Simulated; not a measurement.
# A run on ScAl that went wrong

Someone meant to compute ScAl with r2SCAN, plane waves and PAW and wrote this input.

```yaml
crystal:
  lattice:
    - [3.37034897, 0.0, 0.0]
    - [0.0, 3.37034897, 0.0]
    - [0.0, 0.0, 3.37034897]
  atoms:
    - { symbol: Sc, position: [0.5, 0.5, 0.5], spin: 2.0 }
    - { symbol: Al, position: [0.0, 0.0, 0.0] }
basis:
  ecutwfc: 500
kpoints:
  mp_grid: { grid: [12, 12, 12] }
hamiltonian:
  xc: r2scan
scf:
  occupations: { method: gaussian, width: 0.1 }
output:
  forces: true
  stress: true
  eigenvalues: true
  populations: true
magnetization:
  spin_polarized: false
```

Command:

```bash
dft run input.yaml --threads 1 --pin off --max-ram 2560MiB --backend cpu --events-out ev --progress --plain --runs-dir out
```

From the log:

```text
Error: inconsistent input (magnetization.spin_polarized): false but per-atom `spin:`, `per_species`, `initial_magnetization`, `magnetic_field`, or `spin_locking` is set
```

Problem. Why did this happen?

Solution. The fault is starting moments without spin polarisation. Moments need two spin channels. The cure is the moments removed, as this run is meant to be without spin (a magnetic crystal would need spin polarisation switched on instead).

Fix:

```diff
 crystal:
   atoms:
-    - { symbol: Sc, position: [0.5, 0.5, 0.5], spin: 2.0 }
+    - { symbol: Sc, position: [0.5, 0.5, 0.5] }
-magnetization:
-  spin_polarized: false
```

With the mended input the run converges and gives a pressure of -0.05 GPa, no gap.

The mended run took 14 s on 1 thread of Intel(R) Xeon(R) Processor @ 2.50GHz (Skylake/Cascade Lake), with other jobs on the host, peak memory 0.43 GiB.